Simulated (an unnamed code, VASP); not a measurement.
CsI: VASP beside the unnamed code

The input INCAR:

```
SYSTEM = CsI
ALGO = Normal
EDIFF = 1E-6
EDIFFG = -0.005
ENCUT = 600
GGA = PS
IBRION = 2
ISIF = 3
ISMEAR = 0
LASPH = .True.
LCHARG = .False.
LREAL = .False.
LWAVE = .False.
NELM = 100
NSW = 100
PREC = Accurate
SIGMA = 0.02
```

Contents of KPOINTS:

```
k-points
0
Gamma
  6 6 6
  0 0 0
```

Contents of POSCAR:

```
CsI
1.0
    0.0000000000      3.9050812520      3.9050812520
    3.9050812520      0.0000000000      3.9050812520
    3.9050812520      3.9050812520      0.0000000000
Cs I
1 1
Direct
    0.0000000000      0.0000000000      0.0000000000
    0.5000000000      0.5000000000      0.5000000000
```

Input for the unnamed code:

```yaml
crystal:
  lattice:
    - [0.0, 3.905081252, 3.905081252]
    - [3.905081252, 0.0, 3.905081252]
    - [3.905081252, 3.905081252, 0.0]
  atoms:
    - { symbol: Cs, position: [0.0, 0.0, 0.0] }
    - { symbol: I, position: [0.5, 0.5, 0.5] }
basis:
  ecutwfc: 420
kpoints:
  mp_grid: { grid: [6, 6, 6] }
hamiltonian:
  xc: pbesol
scf:
  occupations: { method: gaussian, width: 0.02 }
output:
  forces: true
  stress: true
  eigenvalues: true
relax:
  adjacent_minimum: "off"
  f_tol: 0.005
  max_steps: 80
  cell: { stress_tol: 0.05 }
```

The cell comes from a database or a generator and needn't be the stable form of this composition.

Alike in both runs: task relaxation of cell and atoms; functional PBEsol; k mesh 6 × 6 × 6; occupations gaussian, width 0.02 eV; no spin polarisation.

|  | VASP | unnamed code |
| --- | --- | --- |
| version | VASP 6.6.1 | unnamed code |
| potentials or method | VASP PAW PBE potentials, release 64 (Cs_sv, I) | scalar-relativistic, plane waves, PAW |
| plane-wave cutoff (eV) | 600 | 420 |
| valence electrons in the cell | 16 | 26 |

|  | VASP | unnamed code | unnamed code less VASP |
| --- | --- | --- | --- |
| gap on the k mesh at the Fermi level, each at its own relaxed structure (eV) | 3.89 | 3.91 | +0.018 |
| relaxed volume (Å³/atom) | 55.88 | 55.69 | -0.192 |
| relaxed cell length with the largest relative difference (Å) | 5.407 | 5.401 | -0.0062 |
| energy change over the relaxation (meV/atom) | -7 | -7 | -0.6 |

The two sets of potentials don't hold the same shells in valence.

Caveats: the PAW data sets were made with another functional, which shifts forces and pressure a little (VASP); spin-orbit coupling is left out, which moves the levels of the heavy elements. A k mesh can miss the band edges. As with any semilocal functional, this PBEsol gap is likely too small.

Cost of the runs:

- unnamed code: 11 s of wall time on 2 threads of an Intel Xeon Platinum 8259CL (Skylake/Cascade Lake), started by `dft run input.yaml --threads 2 --pin off --max-ram 5120MiB --backend cpu --events-out ev --progress --plain --runs-dir out`.

Each time is that of a single run on a shared host, so it is rough. The unnamed code's time covers its whole relaxation, of 5 steps. The unnamed code was a development build. These times show the scale of the cost.
